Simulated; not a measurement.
**RbScS₂: reading a single point**

```
Rb Sc S
1.0
     1.89500    1.09408    7.47332
    -1.89500    1.09408    7.47332
     0.00000   -2.18815    7.47332
Rb Sc S
1 1 2
Direct
  0.00000 0.00000 0.00000
  0.50000 0.50000 0.50000
  0.22811 0.22811 0.22811
  0.77189 0.77189 0.77189
```

The numbers come from plane-wave PAW DFT: PBE, no spin polarisation, 420 eV, 8×8×8 Γ-centred k points, fermi-dirac occupations (width 0.0172 eV). Nothing was relaxed.

Band edges: Within 0.7 eV of the edges, the states project mainly on S p (93 %) below the gap and on Sc d (78 %) above it.
Charges: Bader charges in e: Rb +0.77, Sc +1.80, S -1.28. In the mean Sc gives up most and S takes most.
Stress: The pressure is 3.5 GPa (compression positive), so with the atoms held at these fractions the cell would first expand.
Formation energy: -1.72 eV an atom against the elements' usual phases (free molecules for gases, crystals otherwise, with no correction for O₂ or N₂), so it is bound against them; other compounds may still compete. Relaxing would lower it.
Electronic structure: The gap is 1.70 eV, indirect (the least direct gap found is 2.51 eV).
Forces: The largest is on S3 (and as large on other atoms): 0.19 eV/Å, components (0.00, 0.00, 0.19). It makes 122° with the line to a nearest neighbour, Sc2 at 2.59 Å.
Contacts: Sc–S at 2.59 Å: least valence density 0.32 e/Å³ and ELF 0.21 there. Rb–S at 3.22 Å: least valence density 0.11 e/Å³ and ELF 0.07 there, a closed-shell (ionic or weak) contact. Rb–Rb at 3.79 Å: least valence density 0.03 e/Å³ and ELF 0.01 there, so no covalent bond. Both are smooth PAW fields, read partly inside the augmentation spheres.

Origin: a database entry at a rescaled volume.

The run behind this (4 atoms in its input) took 37 s of wall time on one thread (processor not recorded). The program was a development build.
